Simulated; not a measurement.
# GeSe with one N guest: a guest moving over a lattice plane, part 3 of 3

A grid of calculations on GeSe with one N guest (9 atoms in the cell), to see where the energy is lowest and how it rises around there.

DFT PBEsol, scalar-relativistic, plane waves, PAW.

**10. Variant: xc_grid 1, mp_grid.shift [0.5, 0.5, 0.5], ecutwfc left out**

input.yaml

```yaml
crystal:
  lattice:
    - [5.5611473535, 0.0, 0.0]
    - [0.0, -5.5611473535, 0.0]
    - [0.0, 0.0, -5.5611473535]
  atoms:
    - { symbol: Ge, position: [0.0, 0.0, 0.0] }
    - { symbol: Ge, position: [0.5, 0.5, 0.0] }
    - { symbol: Ge, position: [0.5, 0.0, 0.5] }
    - { symbol: Ge, position: [0.0, 0.5, 0.5] }
    - { symbol: Se, position: [0.5, 0.0, 0.0] }
    - { symbol: Se, position: [0.0, 0.5, 0.0] }
    - { symbol: Se, position: [0.0, 0.0, 0.5] }
    - { symbol: Se, position: [0.5, 0.5, 0.5] }
    - { symbol: "N", position: [0.0833333333, -0.2083333333, -0.0416666667] }
basis:
  xc_grid: 1
kpoints:
  mp_grid: { grid: [4, 4, 4], shift: [0.5, 0.5, 0.5] }
hamiltonian:
  xc: pbesol
  pseudopotentials: { kind: paw, paw: { folder: soft_1 } }
scf:
  occupations: { method: gaussian, width: 0.05 }
output:
  forces: true
  eigenvalues: true
  stress: true
```

Started as:

```bash
$ dft run input.yaml --threads 4 --pin off --max-ram 8192MiB --backend cpu --events-out ev --progress --plain --runs-dir out
```

Log (excerpt; [...] marks lines left out):

```text
Warning: <dir> the record states the generating functional pbe (its physics header spells it `PBE`), which answers neither for hamiltonian.xc's functional nor for the pbesol family's — results may be inconsistent (PPs are generated against a specific XC)
[...]
Warning: RAYON_NUM_THREADS=4 ignored (pool sized by the plan → 4); use --threads N
[...]
Pseudopotentials: kind: paw
Pseudopotential: Ge, paw, valence charge 14, recommended cutoff 420 eV (normal), <dir>
Pseudopotential: Se, paw, valence charge 16, recommended cutoff 420 eV (normal), <dir>
[...]
  atom   2  Ge     0.32129533     0.26769203    -0.02914349
  atom   3  Ge    -0.01366292    -0.01980347    -0.01726458
  atom   4  Ge    -0.06765319     0.27464792     0.12000853
  atom   5  Se     1.61330473    -0.75018740    -0.07338465
  atom   6  Se    -0.62031486     3.46301108    -0.18955140
  atom   7  Se    -0.16577481    -0.60705015     0.83976118
  atom   8  Se    -0.03393187    -0.04059190    -0.01508578
[...]
--- Stress (GPa, compression-positive) ---
       11.756917      17.631684       3.338502
       17.631686      60.703466       8.926231
        3.338502       8.926230       6.121767
  P = ⅓ Tr σ = 26.1941 GPa (261.941 kbar)
--- Band table (eV; the first three rows and the last of 32) ---
[...]
```

Wall time 17 s (4 threads of Arm Neoverse V1, shared host); peak memory 0.7 GiB.

| run | ending | energy change | pressure (GPa) | gap (eV) | force (eV/Å) | cycles | time |
| --- | --- | --- | --- | --- | --- | --- | --- |
| step 9 | converged | 0 | 25.9 | 0.00 | 52.47 | 12 | 22 s |
| variant | converged | -13.2 meV/atom | 26.2 | 0.00 | 52.46 | 12 | 17 s |

Changing the numerical grids and k-point mesh moves the energy by -13.2 meV/atom. Of the settings changed, the mesh is the one that moves energies this far.

**11. Grid point (0/12, 3/12) of the map's two axes**

input.yaml

```yaml
crystal:
  lattice:
    - [5.5611473535, 0.0, 0.0]
    - [0.0, -5.5611473535, 0.0]
    - [0.0, 0.0, -5.5611473535]
  atoms:
    - { symbol: Ge, position: [0.0, 0.0, 0.0] }
    - { symbol: Ge, position: [0.5, 0.5, 0.0] }
    - { symbol: Ge, position: [0.5, 0.0, 0.5] }
    - { symbol: Ge, position: [0.0, 0.5, 0.5] }
    - { symbol: Se, position: [0.5, 0.0, 0.0] }
    - { symbol: Se, position: [0.0, 0.5, 0.0] }
    - { symbol: Se, position: [0.0, 0.0, 0.5] }
    - { symbol: Se, position: [0.5, 0.5, 0.5] }
    - { symbol: "N", position: [0.0, -0.25, 0.0] }
basis:
  ecutwfc: 420
kpoints:
  mp_grid: { grid: [4, 4, 4] }
hamiltonian:
  xc: pbesol
  pseudopotentials: { kind: paw, paw: { folder: soft_1 } }
scf:
  occupations: { method: gaussian, width: 0.05 }
output:
  forces: true
  stress: true
  eigenvalues: true
```

Started as:

```bash
$ dft run input.yaml --threads 4 --pin off --max-ram 8192MiB --backend cpu --events-out ev --progress --plain --runs-dir out
```

Log (excerpt; [...] marks lines left out):

```text
[...]
SCF converged after 12 iterations
Free energy (F): -39080.534332 eV
[...]
E sigma→0 (E₀):  -39080.530009 eV
Entropy (-TS):   -0.008646 eV (-0.961 meV/atom)
Fermi energy:    9.914305 eV
[...]
--- Forces (eV/Å), atoms counted from 1 ---
  atom   1  Ge     0.00000000   -26.93459069     0.00000000
  atom   2  Ge     0.00000000     0.58790697     0.00000000
  atom   3  Ge     0.00000000    -0.00315464     0.00000000
[...]
  atom   5  Se     0.00000000    -0.39832953     0.00000000
  atom   6  Se     0.00000000    27.21535012     0.00000000
  atom   7  Se     0.00000000    -0.39832953     0.00000000
  atom   8  Se     0.00000000    -0.05391157     0.00000000
[...]
--- Stress (GPa, compression-positive) ---
        2.796349       0.000000       0.000000
        0.000000      75.313773       0.000000
        0.000000       0.000000       2.796349
  P = ⅓ Tr σ = 26.9688 GPa (269.688 kbar)
--- Band table (eV; the first three rows and the last of 18) ---
[...]
```

Wall time 8.3 s (4 threads of Arm Neoverse V1, shared host); peak memory 0.65 GiB.

**12. Grid point (3/12, 2/12) of the map's two axes**

Edit input.yaml of step 11 so:

```diff
@@ -14,3 +14,3 @@
     - { symbol: Se, position: [0.5, 0.5, 0.5] }
-    - { symbol: "N", position: [0.0, -0.25, 0.0] }
+    - { symbol: "N", position: [0.25, -0.2083333333, -0.0416666667] }
 basis:
@@ -28 +28,5 @@
   eigenvalues: true
+  write_density: true
+  write_potential: true
+  elf: true
+  volumetric_format: npy
```

Started as:

```bash
$ dft run input.yaml --threads 4 --pin off --max-ram 8192MiB --backend cpu --events-out ev --progress --plain --runs-dir out
```

Log (excerpt; [...] marks lines left out):

```text
Warning: <dir> the record states the generating functional pbe (its physics header spells it `PBE`), which answers neither for hamiltonian.xc's functional nor for the pbesol family's — results may be inconsistent (PPs are generated against a specific XC)
[...]
Warning: RAYON_NUM_THREADS=4 ignored (pool sized by the plan → 4); use --threads N
[...]
[... 3 set-up lines as earlier in the session ...]
[...]
  atom   2  Ge    -0.11311362     0.30515441     0.07808294
  atom   3  Ge     0.21270702    -0.13536911     0.16624430
  atom   4  Ge    -0.01734063     0.06619318     0.06220707
  atom   5  Se     2.41595951    -1.74781794    -0.48243467
  atom   6  Se    -1.31934830     2.00222166    -0.24504998
  atom   7  Se    -0.25096176    -0.18614209     0.35932803
  atom   8  Se    -0.01972235     0.02883855     0.04590834
[...]
--- Stress (GPa, compression-positive) ---
        9.481280      -3.981304      -0.127093
       -3.981304       7.620462      -0.270227
       -0.127094      -0.270227       0.024988
  P = ⅓ Tr σ = 5.7089 GPa (57.089 kbar)
--- Band table (eV; the first three rows and the last of 36) ---
[...]
```

It took 20 s on 4 threads of Arm Neoverse V1, shared host; peak memory 0.74 GiB.

**13. The run at (3/12, 1/12) of the map's two axes**

Edit input.yaml of step 12 so:

```diff
@@ -14,3 +14,3 @@
     - { symbol: Se, position: [0.5, 0.5, 0.5] }
-    - { symbol: "N", position: [0.25, -0.2083333333, -0.0416666667] }
+    - { symbol: "N", position: [0.25, -0.1666666667, -0.0833333333] }
 basis:
```

Started as:

```bash
$ dft run input.yaml --threads 4 --pin off --max-ram 8192MiB --backend cpu --events-out ev --progress --plain --runs-dir out
```

Log (excerpt; [...] marks lines left out):

```text
[...]
SCF converged after 12 iterations
Free energy (F): -39087.030038 eV
[...]
E sigma→0 (E₀):  -39087.026485 eV
Entropy (-TS):   -0.007105 eV (-0.789 meV/atom)
Fermi energy:    10.164842 eV
[...]
--- Forces (eV/Å), atoms counted from 1 ---
  atom   1  Ge    -3.29213952    -1.78242421    -0.92295327
  atom   2  Ge    -0.03426884     0.27595208     0.12719956
  atom   3  Ge     0.21288796    -0.08859034     0.33132749
[...]
  atom   5  Se     3.42258998    -1.88739432    -1.21236060
  atom   6  Se    -0.88560027     1.77424592    -0.29078151
  atom   7  Se    -0.40037760    -0.16975787     0.85580977
  atom   8  Se    -0.07107533     0.03102008     0.00617785
[...]
--- Stress (GPa, compression-positive) ---
       12.743160      -2.253238      -0.564851
       -2.253238       6.289034      -0.254011
       -0.564851      -0.254011       1.944228
  P = ⅓ Tr σ = 6.9921 GPa (69.921 kbar)
--- Band table (eV; the first three rows and the last of 36) ---
[...]
```

It took 23 s on 4 threads of Arm Neoverse V1, shared host; peak memory 0.74 GiB.

**14. Point (3/12, 3/12) of the map's two axes**

Edit input.yaml of step 13 so:

```diff
@@ -14,3 +14,3 @@
     - { symbol: Se, position: [0.5, 0.5, 0.5] }
-    - { symbol: "N", position: [0.25, -0.1666666667, -0.0833333333] }
+    - { symbol: "N", position: [0.25, -0.25, 0.0] }
 basis:
```

Started as:

```bash
$ dft run input.yaml --threads 4 --pin off --max-ram 8192MiB --backend cpu --events-out ev --progress --plain --runs-dir out
```

Log (excerpt; [...] marks lines left out):

```text
Warning: <dir> the record states the generating functional pbe (its physics header spells it `PBE`), which answers neither for hamiltonian.xc's functional nor for the pbesol family's — results may be inconsistent (PPs are generated against a specific XC)
[...]
Warning: RAYON_NUM_THREADS=4 ignored (pool sized by the plan → 4); use --threads N
[...]
[... 3 set-up lines as earlier in the session ...]
[...]
  atom   2  Ge     0.40238146     0.40238146     0.00000000
  atom   3  Ge     0.10961506    -0.10961506     0.00000000
  atom   4  Ge    -0.10961506     0.10961506     0.00000000
  atom   5  Se     1.80154091    -1.80154091     0.00000000
  atom   6  Se    -1.80154091     1.80154091     0.00000000
  atom   7  Se    -0.07647271    -0.07647271     0.00000000
  atom   8  Se     0.07647271     0.07647271     0.00000000
[...]
--- Stress (GPa, compression-positive) ---
        8.351788      -4.784129       0.000000
       -4.784129       8.351788       0.000000
        0.000000       0.000000      -0.977804
  P = ⅓ Tr σ = 5.2419 GPa (52.419 kbar)
--- Band table (eV; the first three rows and the last of 21) ---
[...]
```

It took 8.3 s on 4 threads of Arm Neoverse V1, shared host; peak memory 0.71 GiB.

**15. The run at (1/12, 3/12) of the map's two axes**

Edit input.yaml of step 14 so:

```diff
@@ -14,3 +14,3 @@
     - { symbol: Se, position: [0.5, 0.5, 0.5] }
-    - { symbol: "N", position: [0.25, -0.25, 0.0] }
+    - { symbol: "N", position: [0.0833333333, -0.25, 0.0] }
 basis:
@@ -28,5 +28 @@
   eigenvalues: true
-  write_density: true
-  write_potential: true
-  elf: true
-  volumetric_format: npy
```

Started as:

```bash
$ dft run input.yaml --threads 4 --pin off --max-ram 8192MiB --backend cpu --events-out ev --progress --plain --runs-dir out
```

Log (excerpt; [...] marks lines left out):

```text
Warning: <dir> the record states the generating functional pbe (its physics header spells it `PBE`), which answers neither for hamiltonian.xc's functional nor for the pbesol family's — results may be inconsistent (PPs are generated against a specific XC)
[...]
Warning: RAYON_NUM_THREADS=4 ignored (pool sized by the plan → 4); use --threads N
[...]
[... 3 set-up lines as earlier in the session ...]
[...]
  atom   2  Ge     0.60334407     0.41276254     0.00000000
  atom   3  Ge    -0.02008497     0.00735417     0.00000000
  atom   4  Ge    -0.15957157     0.48295693     0.00000000
  atom   5  Se     1.13110876    -0.59251135     0.00000000
  atom   6  Se    -5.69033047    16.76667367     0.00000000
  atom   7  Se    -0.06850712    -0.32466413     0.00000000
  atom   8  Se    -0.10469624    -0.13161095     0.00000000
[...]
--- Stress (GPa, compression-positive) ---
        6.815902      -1.158628       0.000000
       -1.158628      49.150975       0.000000
        0.000000       0.000000       2.837609
  P = ⅓ Tr σ = 19.6015 GPa (196.015 kbar)
--- Band table (eV; the first three rows and the last of 30) ---
[...]
```

Wall time 14 s (4 threads of Arm Neoverse V1, shared host); peak memory 0.69 GiB.

**16. Energy over the grid**

15 points were computed, 85 more follow by symmetry, and 44 have no value (skipped by design, atoms too close, or no result). Energies in eV, from the lowest computed point:

```tsv
place of N9 along a2 ↓, place of N9 along a1 →	0/12	1/12	2/12	3/12	4/12	5/12	6/12	7/12	8/12	9/12	10/12	11/12
11/12	–	–	4.4	0.2	3.7	–	–	–	3.7	0.2	4.4	–
10/12	–	8.4	1.9	0.1	1.4	8.4	–	8.4	1.4	0.1	1.9	8.4
9/12	6.7	3.9	0.6	0.0	0.6	3.9	6.7	3.9	0.6	0.0	0.6	3.9
8/12	–	8.4	1.4	0.1	1.9	8.4	–	8.4	1.9	0.1	1.4	8.4
7/12	–	–	3.7	0.2	4.4	–	–	–	4.4	0.2	3.7	–
6/12	–	–	5.1	0.3	5.7	–	–	–	5.7	0.3	5.1	–
5/12	–	–	3.7	0.2	4.4	–	–	–	4.4	0.2	3.7	–
4/12	–	8.4	1.4	0.1	1.9	8.4	–	8.4	1.9	0.1	1.4	8.4
3/12	6.7	3.9	0.6	0.0	0.6	3.9	6.7	3.9	0.6	0.0	0.6	3.9
2/12	–	8.4	1.9	0.1	1.4	8.4	–	8.4	1.4	0.1	1.9	8.4
1/12	–	–	4.4	0.2	3.7	–	–	–	3.7	0.2	4.4	–
0/12	–	–	5.7	0.3	5.1	–	–	–	5.1	0.3	5.7	–
```

On the same grid, largest force on an atom (eV/Å):

```
place of N9 along a2 ↓, place of N9 along a1 →  0/12  1/12  2/12  3/12  4/12  5/12  6/12  7/12  8/12  9/12  10/12  11/12
                                         11/12     –     –  30.9   4.1  31.2     –     –     –  31.2   4.1   30.9      –
                                         10/12     –  52.5  16.3   3.0  15.9  55.8     –  55.8  15.9   3.0   16.3   52.5
                                          9/12  27.2  17.9   6.0   2.5   6.0  17.9  27.2  17.9   6.0   2.5    6.0   17.9
                                          8/12     –  55.8  15.9   3.0  16.3  52.5     –  52.5  16.3   3.0   15.9   55.8
                                          7/12     –     –  31.2   4.1  30.9     –     –     –  30.9   4.1   31.2      –
                                          6/12     –     –  39.1   4.8  37.9     –     –     –  37.9   4.8   39.1      –
                                          5/12     –     –  31.2   4.1  30.9     –     –     –  30.9   4.1   31.2      –
                                          4/12     –  55.8  15.9   3.0  16.3  52.5     –  52.5  16.3   3.0   15.9   55.8
                                          3/12  27.2  17.9   6.0   2.5   6.0  17.9  27.2  17.9   6.0   2.5    6.0   17.9
                                          2/12     –  52.5  16.3   3.0  15.9  55.8     –  55.8  15.9   3.0   16.3   52.5
                                          1/12     –     –  30.9   4.1  31.2     –     –     –  31.2   4.1   30.9      –
                                          0/12     –     –  37.9   4.8  39.1     –     –     –  39.1   4.8   37.9      –
```

**17. All atoms set free at the map's lowest point**

Edit input.yaml of step 15 so:

```diff
@@ -14,3 +14,3 @@
     - { symbol: Se, position: [0.5, 0.5, 0.5] }
-    - { symbol: "N", position: [0.0833333333, -0.25, 0.0] }
+    - { symbol: "N", position: [0.25, -0.25, 0.0] }
 basis:
@@ -28 +28,9 @@
   eigenvalues: true
+  write_density: true
+  write_potential: true
+  elf: true
+  volumetric_format: npy
+relax:
+  adjacent_minimum: "off"
+  f_tol: 0.03
+  max_steps: 40
```

Started as:

```bash
$ dft run input.yaml --threads 4 --pin off --max-ram 8192MiB --backend cpu --events-out ev --progress --plain --runs-dir out
```

Log (excerpt; [...] marks lines left out):

```text
Warning: <dir> the record states the generating functional pbe (its physics header spells it `PBE`), which answers neither for hamiltonian.xc's functional nor for the pbesol family's — results may be inconsistent (PPs are generated against a specific XC)
[...]
Warning: output.stress: scf.convergence.dr2_threshold = 1e-7 eV (the SCF's general default) is looser than the 9e-10 eV advised for a printed stress (1e-10 eV for each atom of the cell: 9). What an SCF threshold leaves in a stress goes as its square root, and in the free energy as the [...]
Warning: RAYON_NUM_THREADS=4 ignored (pool sized by the plan → 4); use --threads N
[...]
[... 1 set-up line as earlier in the session ...]
[...]
--- Relaxed structure (7 steps of the walk, 7 accepted, 0 SCFs on fresh bases) ---
  F+E_penalty+E_count = -39087.82389300 eV   max|allowed force component| = 3.533e-3 eV/Å
  atoms:
    - { symbol: Ge, position: [0.00875723713171945, -0.00875723713171945, 0.0] }
    - { symbol: Ge, position: [0.4912427628682805, 0.5087572371317196, 0.0] }
    - { symbol: Ge, position: [0.522586834670202, 0.022586834670201904, 0.5] }
    - { symbol: Ge, position: [-0.022586834670201904, 0.4774131653297981, 0.5] }
    - { symbol: Se, position: [0.528880221397517, 0.02888022139751693, 0.0] }
    - { symbol: Se, position: [-0.02888022139751693, 0.4711197786024831, -0.0] }
    - { symbol: Se, position: [-0.006377154953877364, 0.006377154953877366, 0.5] }
    - { symbol: Se, position: [0.5063771549538774, 0.49362284504612275, 0.5] }
    - { symbol: N, position: [0.25, -0.25, 0.0] }
```

Run time: 41 s. Hardware: 4 threads of Arm Neoverse V1, shared host; peak memory 0.73 GiB.

Relaxation path:

```
step  E - E(step 1) (eV/cell)  largest force component (eV/Å)
   1                   0.0000                          1.8013
   2                  -0.3694                          0.8310
   3                  -0.5024                          0.4230
   4                  -0.5403                          0.3162
   5                  -0.5629                          0.1237
   6                  -0.5669                          0.0487
   7                  -0.5675                          0.0035
```

Step 1 is the start.

The maps below are laid out on this run's own conventional cell (a, b, c = 7.865, 7.865, 5.561 Å).

Density in a lattice plane of the grid's cell (edges 7.86 and 7.86 Å, at 0.000 of the third edge), which holds Ge and Se and N.

Ten even steps from '0' (0.08 e/Å³) to '9' (47.05 e/Å³):
```
210000000001200000000000
000000000000000000000000
000000000000000000000000
000000000000000003930000
000002720000000002720000
000003930000000000000000
000000000000000000000000
000000000000000000000000
200000000000210000000001
920000000002950000000005
200000000000210000000001
000000000000000000000000
000000000000000000000000
000003930000000000000000
000002720000000002720000
000000000000000003930000
000000000000000000000000
000000000000000000000000
210000000001200000000000
950000000005920000000002
```
Columns run along the first of these edges and rows up along the second, over one cell in 24 and 20 even steps from the bottom left corner. Atoms in the plane (fractional): Ge at (0.01, 0.00), Ge at (0.51, 0.50), Ge at (0.49, 0.00), Ge at (0.99, 0.50), Se at (0.25, 0.72), Se at (0.75, 0.22), Se at (0.25, 0.28), Se at (0.75, 0.78), N at (0.25, 0.00), N at (0.75, 0.50).

ELF in the same plane.

Ten even steps from '0' (0.02) to '9' (0.86):
```
223487578432235533333553
543235653234555567876555
432345654323445787678754
124788788742125883138852
026884148862026884148862
125883138852124788788742
445787678754432345654323
555567876555543235653234
235533333553223487578432
935521012553932595059523
235533333553223487578432
555567876555543235653234
445787678754432345654323
125883138852124788788742
026884148862026884148862
124788788742125883138852
432345654323445787678754
543235653234555567876555
223487578432235533333553
932595059523935521012553
```
Columns run along the first of these edges and rows up along the second, over one cell in 24 and 20 even steps from the bottom left corner. Atoms in the plane (fractional): Ge at (0.01, 0.00), Ge at (0.51, 0.50), Ge at (0.49, 0.00), Ge at (0.99, 0.50), Se at (0.25, 0.72), Se at (0.75, 0.22), Se at (0.25, 0.28), Se at (0.75, 0.78), N at (0.25, 0.00), N at (0.75, 0.50).

Both are smooth fields of the valence electrons: close to the nuclei they are not physical.

Outside the cores ELF peaks at 0.90 beside N, off the lines to its neighbours, 0.6 Å from N; 0.80 in the shell around Se, 0.8 Å from Se; 0.78 beside Se, off the lines to its neighbours, 0.8 Å from Se.

**18. Results**

The summary covers parts 1 to 3. Changes of volume or cell count from the first structure of part 1.

| quantity | value |
| --- | --- |
| relaxed cell (conventional) | a = 5.561 Å, b = 5.561 Å, c = 5.561 Å, α = 90.00°, β = 90.00°, γ = 90.00° |
| space group (0.01 Å) | Fm-3m (No. 225) |
| volume | 21.50 Å³/atom |
| lowest point | (3/12, 3/12) of the map's two axes [nearest 2 Ge and 2 Se at 1.97 Å] |
| highest computed point (blank points may lie higher) | (1/12, 4/12) of the map's two axes, 8.4 eV above the lowest |
| largest force on an atom (eV/Å) | 2.5 at (3/12, 3/12) of the map's two axes to 55.8 at (1/12, 4/12) of the map's two axes; 2.5 at the lowest point |
| time for all points | 4 min on 4 threads, shared host |
| step 5, run with xc_grid 2, ecutwfc left out (against step 4) | 0.0 meV/atom |
| step 10, run with xc_grid 1, mp_grid.shift [0.5, 0.5, 0.5], ecutwfc left out (against step 9) | -13.2 meV/atom |

The relaxed volume is 2.9 % smaller than at the start. The lowest computed point is at (3/12, 3/12) of the map's two axes [nearest 2 Ge and 2 Se at 1.97 Å]. Relaxing all atoms from the lowest point lowers the energy by a further 0.6 eV. The highest computed point, (1/12, 4/12) of the map's two axes [nearest 1 Se at 1.27 Å], lies 8.4 eV above the lowest. The host is rigid and the atom is kept to this plane, so wells and barriers of the map are not those of diffusion. Spin polarisation is off in the runs that give these values; a magnetic solution could lie lower. Where forces pass 15 eV/Å atoms stand far too close, the PAW spheres overlap strongly and those numbers are rough.
